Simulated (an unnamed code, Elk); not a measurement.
# Do two all-electron codes agree on ZnPt?

```xyz
2
Lattice="2.8640 0.0000 0.0000 0.0000 2.8640 0.0000 0.0000 0.0000 3.5100" Properties=species:S:1:pos:R:3 pbc="T T T"
Zn    1.4320    1.4320    1.7550
Pt    0.0000    0.0000    0.0000
```

Atom numbers follow the list: Zn1, Pt2.

The cell is COD entry 1522602, as deposited and not checked against the literature; nothing was relaxed.

Spin–orbit coupling is left out, though it moves levels of the heavy atoms by tenths of an eV or more.

All numbers are computed: DFT, PBE, all-electron LAPW, scalar-relativistic (unnamed code); DFT, PBE, all-electron APW+lo, Dirac cores, scalar-relativistic bands (Elk 11.2.3 with local patches).

For LAPW: a Γ-centred 11×11×9 k mesh, Fermi–Dirac smearing of 0.05 eV, basis error target 0.25 meV/atom, no spin polarisation. Elk uses a Γ-centred 11×11×9 k mesh, Fermi–Dirac smearing of 0.0272 eV, R·Kmax = 8 on the mean sphere radius, lmax = 10.

Levels are in eV from the Fermi level of each run, named by the unnamed code's filling and matched by band index.

Task: Give the gap or its absence and band levels at some symmetry points as each program finds them.

Result: Gap: none: bands cross the Fermi level, a metal.
| quantity | unnamed code | Elk | difference |
| --- | --- | --- | --- |
| third level below zero at R (0.000, 0.500, 0.500) | -1.525 | -1.506 | +0.019 |
| highest filled level at R (0.000, 0.500, 0.500) | -1.149 | -1.134 | +0.015 |
| lowest empty level at R (0.000, 0.500, 0.500) | 3.150 | 3.162 | +0.012 |
| third level below zero at M (0.500, 0.500, 0.000) | -2.500 | -2.476 | +0.024 |
| highest filled level at M (0.500, 0.500, 0.000) | -0.318 | -0.313 | +0.005 |
| lowest empty level at M (0.500, 0.500, 0.000) | 0.235 | 0.255 | +0.020 |
| third empty level at M (0.500, 0.500, 0.000) | 5.623 | 5.642 | +0.019 |
| third level below zero at Γ (0.000, 0.000, 0.000) | -1.453 | -1.435 | +0.018 |
| highest filled level at Γ (0.000, 0.000, 0.000) | -0.891 | -0.872 | +0.019 |
| lowest empty level at Γ (0.000, 0.000, 0.000) | 2.516 | 2.526 | +0.010 |

Task: How closely do the listed levels (all under 8 eV) agree, and where least?

Result: On average within 16 meV; the largest difference is 24 meV, for the third level below zero at M (0.500, 0.500, 0.000). Mesh, smearing or basis can differ between the runs, so the differences give a measure of numerical error and don't rank the programs.

Wall times with 2 atoms in the input: unnamed code, 74 s on one thread (processor not recorded). The unnamed code was a development build.
